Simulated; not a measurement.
## Zn: the effect of functional

Crystal: Zn.

```xyz
2
Lattice="2.6700 0.0000 0.0000 -1.3350 2.3123 0.0000 0.0000 0.0000 4.9660" Properties=species:S:1:pos:R:3 pbc="T T T"
Zn    1.3350    0.7708    3.7245
Zn    0.0000    1.5415    1.2415
```

Alike in all runs:

| Item | Value |
| --- | --- |
| Program | unnamed code |
| Task | band structure |
| Potentials or basis | all-electron LAPW, scalar-relativistic |
| Cutoff | 264 eV |
| Basis error allowed | 0.001 eV/atom |
| k mesh | 11 × 11 × 6 |
| Occupations | fermi-dirac, width 0.05 eV |
| Spin | no spin polarisation |

**Question.** One run gave: pressure -0.7 GPa. Which functional did it use?
A. r2SCAN
B. PBE
C. PBEsol
D. LDA

**Answer.** B.

```tsv
functional	pressure (GPa)
PBE	-0.7
LDA	-9.1
PBEsol	-5.6
r2SCAN	-4.7
```

Not every run made on this cell is shown here.

Time and hardware: 4 timed runs behind this (inputs of 2 atoms) took 18 to 21 s of wall time each, on one thread of Arm Neoverse V2. The hosts were shared, so the times are rough. The program was a development build.
